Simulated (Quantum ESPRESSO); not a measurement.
# NaTiO2 (R-3m) in Quantum ESPRESSO: further runs

One crystal, NaTiO2, is run at these levels: PBEsol+U; tasks: projected density of states.

Program: Quantum ESPRESSO 7.5. These are calculated values, not measurements. Logs are shortened: lines on timing, memory, paths and dates and some standing lists are left out, and cuts for length are marked.

**1. Starting point**

It takes space group R-3m (No. 166, trigonal). Conventional cell: a = 3.013 Å, b = 3.013 Å, c = 16.197 Å, α = 90.00°, β = 90.00°, γ = 120.00°. Ti (site symmetry -3m) is surrounded by 6 O at 2.07 Å. Na (site symmetry -3m) has 6 O at 2.35 Å as nearest neighbours. O (site symmetry 3m) has 3 Ti at 2.07 Å and 3 Na at 2.35 Å as nearest neighbours.

The cell comes from a database or a generator and needn't be the stable form of this composition.

**2. Projected density of states, PBEsol+U**

File pw.in:

```
&CONTROL
  calculation = 'scf'
  prefix = 'pwscf'
  outdir = './tmp'
  pseudo_dir = './pseudo'
  tprnfor = .true.
  tstress = .true.
  disk_io = 'low'
/
&SYSTEM
  ibrav = 0
  celldm(1) = 8
  nat = 4
  ntyp = 3
  ecutwfc = 45
  ecutrho = 360
  nbnd = 27
  occupations = 'smearing'
  smearing = 'fd'
  degauss = 0.00367493
/
&ELECTRONS
  conv_thr = 8d-10
  electron_maxstep = 120
  mixing_beta = 0.3
/
ATOMIC_SPECIES
Ti    47.8670 ti_pbesol_v1.4.uspp.F.UPF
Na    22.9898 na_pbesol_v1.5.uspp.F.UPF
O     15.9990 o_pbesol_v1.2.uspp.F.UPF
CELL_PARAMETERS alat
  0.3558806527754   0.2054677906754   1.2753396637647
 -0.3558806527754   0.2054677906754   1.2753396637647
  0.0000000000000  -0.4109355813508   1.2753396637647
ATOMIC_POSITIONS crystal
Ti     0.5000000000    0.5000000000    0.5000000000
Na     0.0000000000    0.0000000000    0.0000000000
O      0.2361963900    0.2361963900    0.2361963900
O      0.7638036100    0.7638036100    0.7638036100
K_POINTS automatic
8 8 8 0 0 0
HUBBARD {ortho-atomic}
U Ti-3d 6.0
```

File nscf.in:

```
&CONTROL
  calculation = 'nscf'
  prefix = 'pwscf'
  outdir = './tmp'
  pseudo_dir = './pseudo'
  disk_io = 'low'
/
&SYSTEM
  ibrav = 0
  celldm(1) = 8
  nat = 4
  ntyp = 3
  ecutwfc = 45
  ecutrho = 360
  nbnd = 27
  occupations = 'tetrahedra_opt'
/
&ELECTRONS
  conv_thr = 1d-08
  electron_maxstep = 120
  mixing_beta = 0.3
  startingwfc = 'random'
/
ATOMIC_SPECIES
Ti    47.8670 ti_pbesol_v1.4.uspp.F.UPF
Na    22.9898 na_pbesol_v1.5.uspp.F.UPF
O     15.9990 o_pbesol_v1.2.uspp.F.UPF
CELL_PARAMETERS alat
  0.3558806527754   0.2054677906754   1.2753396637647
 -0.3558806527754   0.2054677906754   1.2753396637647
  0.0000000000000  -0.4109355813508   1.2753396637647
ATOMIC_POSITIONS crystal
Ti     0.5000000000    0.5000000000    0.5000000000
Na     0.0000000000    0.0000000000    0.0000000000
O      0.2361963900    0.2361963900    0.2361963900
O      0.7638036100    0.7638036100    0.7638036100
K_POINTS automatic
12 12 12 0 0 0
HUBBARD {ortho-atomic}
U Ti-3d 6.0
```

File projwfc.in:

```
&PROJWFC
  prefix = 'pwscf'
  outdir = './tmp'
  filpdos = 'p'
  Emin = -3
  Emax = 22
  DeltaE = 0.05
/
```

Potentials or basis: GBRV 1.5 PBEsol.

On the command line:

```console
$ OMP_NUM_THREADS=1 mpirun -n 2 pw.x -nk 2 -in pw.in > pw.out
$ OMP_NUM_THREADS=1 mpirun -n 2 pw.x -nk 2 -in nscf.in > nscf.out
$ OMP_NUM_THREADS=1 mpirun -n 1 projwfc.x -in projwfc.in > projwfc.out
```

pw.out:

```text
This program is part of the open-source Quantum ESPRESSO suite
     for quantum simulation of materials; please cite
[... 6 lines left out ...]
     using ibrav=0 with symmetry is DISCOURAGED, use correct ibrav instead

     K-points division:     npool     =       2
     Subspace diagonalization in iterative solution of the eigenvalue problem:
     a serial algorithm will be used

     G-vector sticks info
     --------------------
     sticks:   dense  smooth     PW     G-vecs:    dense   smooth      PW
     Sum        1691     841    287                33025    11647    2317

     Using Slab Decomposition

     bravais-lattice index     =            0
     lattice parameter (alat)  =       8.0000  a.u.
     unit-cell volume          =     286.4806 (a.u.)^3
     number of atoms/cell      =            4
     number of atomic types    =            3
     number of electrons       =        33.00
     number of Kohn-Sham states=           27
     kinetic-energy cutoff     =      45.0000  Ry
     charge density cutoff     =     360.0000  Ry
     scf convergence threshold =      8.0E-10
     mixing beta               =       0.3000
     number of iterations used =            8  plain     mixing
     Exchange-correlation= SLA  PW   PSX  PSC
                           (   1   4  10   8   0   0   0)
     Hubbard projectors: ortho-atomic
     Hubbard parameters of DFT+U (Dudarev formulation) in eV:
     U(Ti-3d) =  6.0000

     Internal variables: lda_plus_u =T, lda_plus_u_kind = 0

     Internal variables: orbital_resolved =F, hub_pot_fix =F, apply_U = F

     celldm(1)=   8.000000  celldm(2)=   0.000000  celldm(3)=   0.000000
     celldm(4)=   0.000000  celldm(5)=   0.000000  celldm(6)=   0.000000

     crystal axes: (cart. coord. in units of alat)
               a(1) = (   0.355881   0.205468   1.275340 )
               a(2) = (  -0.355881   0.205468   1.275340 )
               a(3) = (   0.000000  -0.410936   1.275340 )

     reciprocal axes: (cart. coord. in units 2 pi/alat)
               b(1) = (  1.404965  0.811157  0.261368 )
               b(2) = ( -1.404965  0.811157  0.261368 )
               b(3) = (  0.000000 -1.622314  0.261368 )

     PseudoPot. # 1 for Ti read from file:
     ti_pbesol_v1.4.uspp.F.UPF
     Pseudo is Ultrasoft + core correction, Zval = 12.0
     Generated by new atomic code, or converted to UPF format
     Using radial grid of  851 points,  6 beta functions with:
                l(1) =   0
                l(2) =   0
                l(3) =   1
                l(4) =   1
                l(5) =   2
                l(6) =   2
     Q(r) pseudized with  6 coefficients,  rinner =    1.000   1.000   1.000
                                                       1.000   1.000

     PseudoPot. # 2 for Na read from file:
     na_pbesol_v1.5.uspp.F.UPF
     Pseudo is Ultrasoft, Zval =  9.0
     Generated by new atomic code, or converted to UPF format
     Using radial grid of  819 points,  5 beta functions with:
                l(1) =   0
                l(2) =   0
                l(3) =   1
                l(4) =   1
                l(5) =   2
     Q(r) pseudized with  8 coefficients,  rinner =    1.250   1.250   1.250
                                                       1.250   1.250

     PseudoPot. # 3 for O  read from file:
     o_pbesol_v1.2.uspp.F.UPF
     Pseudo is Ultrasoft + core correction, Zval =  6.0
     Generated by new atomic code, or converted to UPF format
     Using radial grid of  737 points,  5 beta functions with:
                l(1) =   0
                l(2) =   0
                l(3) =   1
                l(4) =   1
                l(5) =   2
     Q(r) pseudized with  8 coefficients,  rinner =    0.900   0.900   0.900
                                                       0.900   0.900

     atomic species   valence    mass     pseudopotential
     Ti               12.00    47.86700     Ti( 1.00)
     Na                9.00    22.98980     Na( 1.00)
     O                 6.00    15.99900     O ( 1.00)

     12 Sym. Ops., with inversion, found

   Cartesian axes

     site n.     atom                  positions (alat units)
         1        Ti     tau(   1) = (   0.0000000   0.0000000   1.9130095  )
         2        Na     tau(   2) = (   0.0000000   0.0000000   0.0000000  )
         3        O      tau(   3) = (  -0.0000000  -0.0000000   0.9036919  )
         4        O      tau(   4) = (  -0.0000000   0.0000000   2.9223271  )

     number of k points=    65  Fermi-Dirac smearing, width (Ry)=  0.0037
                       cart. coord. in units 2pi/alat
        k(    1) = (   0.0000000   0.0000000   0.0000000), wk =   0.0039062
        k(    2) = (   0.0000000  -0.2027893   0.0326710), wk =   0.0234375
        k(    3) = (   0.0000000  -0.4055786   0.0653421), wk =   0.0234375
        k(    4) = (   0.0000000  -0.6083679   0.0980131), wk =   0.0234375
[... 91 lines left out ...]

     negative rho (up, down):  7.958E-04 0.000E+00

     total energy              =    -278.83495665 Ry
     estimated scf accuracy    <          2.3E-09 Ry

     iteration # 15     ecut=    45.00 Ry     beta= 0.30
     Davidson diagonalization with overlap
     ethr =  6.91E-12,  avg # of iterations =  2.0

     negative rho (up, down):  7.958E-04 0.000E+00

     End of self-consistent calculation

     =================== HUBBARD OCCUPATIONS ===================
     ------------------------ ATOM    1 ------------------------
     Tr[ns(  1)] =   2.10604
     eigenvalues:
       0.174  0.183  0.183  0.257  0.257
     eigenvectors (columns):
       1.000 -0.000  0.000 -0.000  0.000
       0.000  0.215 -0.481 -0.817 -0.234
      -0.000  0.481  0.215 -0.234  0.817
      -0.000 -0.776 -0.347 -0.145  0.507
      -0.000 -0.347  0.776 -0.507 -0.145
     occupation matrix ns (before diag.):
       0.174  0.000  0.000  0.000  0.000
       0.000  0.236  0.000 -0.000  0.033
       0.000  0.000  0.236  0.033  0.000
       0.000 -0.000  0.033  0.203 -0.000
       0.000  0.033  0.000 -0.000  0.203

     Number of occupied Hubbard levels =    2.1060

          k = 0.0000 0.0000 0.0000 (  1443 PWs)   bands (ev):

   -47.6017 -40.4370 -23.9545 -23.7335 -23.7335 -12.6254 -12.4580 -12.4580
    -8.6997  -7.3452   4.1483   6.1409   6.1409   7.5912   8.0337   8.0337
    12.3730  12.3730  13.3075  13.6223  15.3556  15.3556  17.3943  19.5364
    25.4482  27.1934  27.1934

          k = 0.0000-0.2028 0.0327 (  1453 PWs)   bands (ev):

   -47.5931 -40.4336 -23.9378 -23.8044 -23.7476 -12.6102 -12.5011 -12.4656
    -8.5240  -7.3778   4.3972   5.8062   6.2021   7.2892   7.7583   7.8270
    12.3344  12.6174  13.3788  14.1938  15.1716  15.3633  18.1930  19.7026
    24.4901  25.7467  27.7142

          k = 0.0000-0.4056 0.0653 (  1458 PWs)   bands (ev):

   -47.5720 -40.4252 -23.9746 -23.8956 -23.7818 -12.6027 -12.5704 -12.4839
    -8.1104  -7.4401   4.9234   5.4332   5.9571   6.3111   7.4450   7.6736
    12.1702  13.1159  13.5913  14.5456  15.4255  16.1889  19.0492  20.3350
    23.0829  24.0944  27.1784
[... 262 lines left out ...]
   -47.5409 -40.4130 -24.1673 -23.8700 -23.8387 -12.7081 -12.5335 -12.5159
    -7.6651  -7.3644   4.2790   5.2065   6.2078   6.4506   6.7613   7.1320
    12.0060  13.4666  13.8557  15.4048  15.4861  17.5205  19.6964  20.5954
    22.1536  23.3532  25.3816

          k = 0.8781 0.1014-0.1634 (  1470 PWs)   bands (ev):

   -47.5351 -40.4107 -24.1134 -23.9806 -23.8282 -12.6759 -12.5980 -12.5058
    -7.5179  -7.3984   4.7209   5.1995   5.7968   6.2835   6.5630   6.8822
    12.7080  13.3812  13.4966  15.3540  15.5409  18.4396  19.5695  21.3594
    21.8657  22.9787  24.4938

          k = 0.8781-0.1014-0.1307 (  1474 PWs)   bands (ev):

   -47.5351 -40.4108 -24.1132 -23.9807 -23.8281 -12.6770 -12.5978 -12.5061
    -7.4989  -7.4165   4.9143   5.0799   5.7509   6.4987   6.4988   6.6342
    12.8408  13.4081  13.4486  15.3277  15.5055  19.0277  19.1311  20.8667
    22.7385  22.7530  24.2993

          k = 0.7025 0.4056-0.1634 (  1465 PWs)   bands (ev):

   -47.5403 -40.4130 -24.2067 -23.8389 -23.8301 -12.7313 -12.5155 -12.5096
    -7.7182  -7.3117   4.0183   5.2872   6.2926   6.3808   7.0169   7.1803
    11.6690  13.7053  13.9409  15.5688  15.6182  17.0806  19.3784  20.6375
    21.7974  23.6511  25.7068

          k = 0.7025 0.2028-0.1307 (  1468 PWs)   bands (ev):

   -47.5409 -40.4131 -24.1672 -23.8700 -23.8387 -12.7091 -12.5336 -12.5156
    -7.6407  -7.3900   4.3334   5.2885   6.1987   6.3414   6.7802   7.0166
    12.0929  13.4997  13.8575  15.3417  15.6114  17.5315  19.4693  20.8923
    21.8071  23.4080  25.4469
[... 129 lines left out ...]
   -47.5785 -40.4277 -23.9163 -23.9094 -23.7793 -12.5960 -12.5648 -12.4829
    -8.0873  -7.5713   5.0303   5.3189   6.2123   6.7028   7.3316   7.4641
    12.3652  12.7056  13.5890  14.3456  15.2937  17.0839  17.6909  20.8528
    22.6406  25.5956  25.6078

          k = 0.0000 0.0000-0.3921 (  1426 PWs)   bands (ev):

   -47.6023 -40.4373 -23.9538 -23.7335 -23.7335 -12.6521 -12.4580 -12.4580
    -8.4558  -7.5983   4.9713   6.1846   6.1846   6.3125   7.9597   7.9597
    12.3849  12.3849  13.3546  15.4033  15.4033  15.5270  16.0712  18.9122
    25.3256  26.4935  26.4935

     the Fermi energy is    12.2620 ev

!    total energy              =    -278.83495669 Ry
     estimated scf accuracy    <          7.3E-10 Ry
     smearing contrib. (-TS)   =      -0.00184964 Ry
     internal energy E=F+TS    =    -278.83310705 Ry

     The total energy is F=E-TS. E is the sum of the following terms:
     one-electron contribution =    -114.84039739 Ry
     hartree contribution      =      73.03418607 Ry
     xc contribution           =     -46.58703670 Ry
     ewald contribution        =    -190.80328428 Ry
     Hubbard energy            =       0.36342525 Ry

     convergence has been achieved in  15 iterations

     negative rho (up, down):  7.958E-04 0.000E+00

     Forces acting on atoms (cartesian axes, Ry/au):

     atom    1 type  1   force =    -0.00000000   -0.00000000    0.00000000
     atom    2 type  2   force =     0.00000000    0.00000000    0.00000000
     atom    3 type  3   force =    -0.00000000   -0.00000000    0.00529829
     atom    4 type  3   force =     0.00000000    0.00000000   -0.00529829

     Total force =     0.007493     Total SCF correction =     0.000038

     Computing stress (Cartesian axis) and pressure

     negative rho (up, down):  7.958E-04 0.000E+00
          total   stress  (Ry/bohr**3)                   (kbar)     P=       13.78
  -0.00000770  -0.00000000  -0.00000000           -1.13       -0.00       -0.00
   0.00000000  -0.00000770  -0.00000000            0.00       -1.13       -0.00
   0.00000000   0.00000000   0.00029650            0.00        0.00       43.62

=------------------------------------------------------------------------------=
   JOB DONE.
=------------------------------------------------------------------------------=
```

Run time: 2.9 min. Hardware: 2 MPI ranks of Arm Neoverse V2, shared host; peak memory 0.34 GiB.

Results:

- Free energy: -3793.7429 eV
- Pressure: 1.4 GPa
- Largest force: 0.136 eV/Å
- Band gap on the k mesh: none (metal or under the smearing width)
- Loewdin charges: Ti +1.47; Na +0.71; O -0.99 e

Forces on the atoms (eV/Å):
```
Ti   0.000  0.000  0.000
Na   0.000  0.000  0.000
O    0.000  0.000  0.136
O    0.000  0.000 -0.136
```

Stress tensor (GPa, compression positive):
```
-0.11  0.00  0.00
 0.00 -0.11  0.00
 0.00  0.00  4.36
```

States per cell in windows of 1 eV (zero at the Fermi level; states under -8 eV left out):
```csv
from (eV),total,Ti#1 d wfc4,O#3 p wfc2,O#4 p wfc2,Na#2 s wfc3,Ti#1 s wfc3,O#3 s wfc1
-8.0,2.84,0.31,1.10,1.10,0.09,0.15,0.02
-7.0,2.98,0.38,1.21,1.21,0.04,0.05,0.01
-6.0,4.84,0.48,2.11,2.11,0.02,0.02,0.01
-5.0,1.76,0.05,0.84,0.84,0.01,0.00,0.00
-4.0,0.00,0.00,0.00,0.00,0.00,0.00,0.00
-3.0,0.00,0.00,0.00,0.00,0.00,0.00,0.00
-2.0,0.00,0.00,0.00,0.00,0.00,0.00,0.00
-1.0,0.87,0.74,0.04,0.04,0.01,0.01,0.00
0.0,2.14,1.91,0.09,0.09,0.01,0.00,0.00
1.0,2.69,2.41,0.09,0.09,0.04,0.01,0.01
2.0,1.43,0.88,0.07,0.07,0.23,0.02,0.06
3.0,3.05,2.25,0.26,0.26,0.09,0.03,0.05
4.0,0.62,0.09,0.05,0.05,0.23,0.06,0.02
5.0,1.00,0.08,0.05,0.05,0.32,0.11,0.01
6.0,0.95,0.03,0.03,0.03,0.12,0.18,0.01
7.0,1.60,0.03,0.04,0.04,0.23,0.22,0.01
```

Eigenvalues of the final occupation matrices:
```
   site  spin  trace               eigenvalues
Ti 1 3d  each   1.05  0.17 0.18 0.18 0.26 0.26
```

Caveat: an odd number of electrons without spin polarisation forces a metal; a magnetic or distorted state may lie lower; U without spin polarisation on a metal has little footing.

**3. Projected density of states, PBEsol+U**

pw.in: that of step 2 with these lines changed.

```diff
@@ -42,2 +42,2 @@
 HUBBARD {ortho-atomic}
-U Ti-3d 6.0
+U Ti-3d 8.0
```

nscf.in: that of step 2 with these lines changed.

```diff
@@ -39,2 +39,2 @@
 HUBBARD {ortho-atomic}
-U Ti-3d 6.0
+U Ti-3d 8.0
```

projwfc.in is that of step 2.

Potentials or basis: GBRV 1.5 PBEsol.

On the command line:

```console
$ OMP_NUM_THREADS=1 mpirun -n 2 pw.x -nk 2 -in pw.in > pw.out
$ OMP_NUM_THREADS=1 mpirun -n 2 pw.x -nk 2 -in nscf.in > nscf.out
$ OMP_NUM_THREADS=1 mpirun -n 1 projwfc.x -in projwfc.in > projwfc.out
```

Wall time 2.8 min (2 MPI ranks of Arm Neoverse V2, shared host); peak memory 0.34 GiB.

Results (log left out):

```
Free energy            : -3792.1375 eV
Pressure               : 4.1 GPa
Largest force          : 0.120 eV/Å
Band gap on the k mesh : none (metal or under the smearing width)
Loewdin charges        : Ti +1.53; Na +0.70; O -1.02 e
```

Forces in eV/Å, atoms in the order of the input:
```
Ti   0.000  0.000  0.000
Na   0.000  0.000  0.000
O    0.000  0.000  0.120
O    0.000  0.000 -0.120
```

Stress tensor (GPa, compression positive):
```
3.77 0.00 0.00
0.00 3.77 0.00
0.00 0.00 4.74
```

Levels at points of the mesh, in eV from the Fermi level:
```csv
k point,band 15,band 16,band 17,band 18,band 19,band 20
"(0.00, 0.00, 0.00)",-4.27,-4.27,0.00,0.00,1.20,1.87
"(0.00, 0.00, -0.50)",-5.52,-5.13,-0.26,1.42,2.31,3.41
"(0.00, -0.50, -0.50)",-5.25,-5.14,-0.49,1.42,2.29,3.60
"(-0.50, -0.50, -0.50)",-4.35,-4.35,0.01,0.01,1.82,3.19
```

States per cell in windows of 0.5 eV (zero at the Fermi level; states under -8 eV left out):
```
from (eV)  total  Ti#1 d wfc4  O#3 p wfc2  O#4 p wfc2  Na#2 s wfc3  Ti#1 s wfc3  O#3 s wfc1
     -8.0   0.82         0.09        0.30        0.30         0.02         0.08        0.00
     -7.5   2.11         0.19        0.84        0.84         0.07         0.08        0.01
     -7.0   0.86         0.08        0.35        0.35         0.01         0.03        0.01
     -6.5   1.38         0.16        0.57        0.57         0.02         0.02        0.00
     -6.0   3.36         0.43        1.42        1.42         0.01         0.01        0.01
     -5.5   1.93         0.08        0.89        0.89         0.01         0.01        0.00
     -5.0   1.51         0.04        0.71        0.71         0.01         0.00        0.00
     -4.5   0.16         0.00        0.08        0.08         0.00         0.00        0.00
     -4.0   0.00         0.00        0.00        0.00         0.00         0.00        0.00
     -3.5   0.00         0.00        0.00        0.00         0.00         0.00        0.00
     -3.0   0.00         0.00        0.00        0.00         0.00         0.00        0.00
     -2.5   0.00         0.00        0.00        0.00         0.00         0.00        0.00
     -2.0   0.00         0.00        0.00        0.00         0.00         0.00        0.00
     -1.5   0.00         0.00        0.00        0.00         0.00         0.00        0.00
     -1.0   0.00         0.00        0.00        0.00         0.00         0.00        0.00
     -0.5   0.77         0.66        0.04        0.04         0.01         0.01        0.00
      0.0   1.25         1.10        0.06        0.06         0.00         0.00        0.00
      0.5   0.89         0.81        0.03        0.03         0.00         0.00        0.00
      1.0   1.09         1.01        0.03        0.03         0.00         0.00        0.00
      1.5   0.46         0.37        0.02        0.02         0.03         0.01        0.01
      2.0   1.88         1.53        0.06        0.06         0.13         0.01        0.03
      2.5   0.50         0.28        0.02        0.02         0.12         0.01        0.02
      3.0   2.32         1.75        0.16        0.16         0.08         0.02        0.03
      3.5   1.22         0.91        0.09        0.09         0.03         0.02        0.02
      4.0   0.24         0.06        0.02        0.02         0.08         0.03        0.01
      4.5   0.41         0.06        0.03        0.03         0.14         0.04        0.01
      5.0   0.53         0.07        0.03        0.03         0.17         0.05        0.01
      5.5   0.51         0.04        0.02        0.02         0.14         0.06        0.01
      6.0   0.44         0.02        0.02        0.02         0.06         0.08        0.00
      6.5   0.58         0.02        0.02        0.02         0.07         0.10        0.00
      7.0   1.01         0.02        0.03        0.03         0.18         0.13        0.00
      7.5   0.58         0.01        0.01        0.01         0.05         0.09        0.00
```

Eigenvalues of the final occupation matrices:
| site | spin | trace | eigenvalues |
| --- | --- | --- | --- |
| Ti 1 3d | each | 1.02 | 0.10 0.17 0.17 0.29 0.29 |

Caveat: an odd number of electrons without spin polarisation forces a metal; a magnetic or distorted state may lie lower; U without spin polarisation on a metal has little footing.
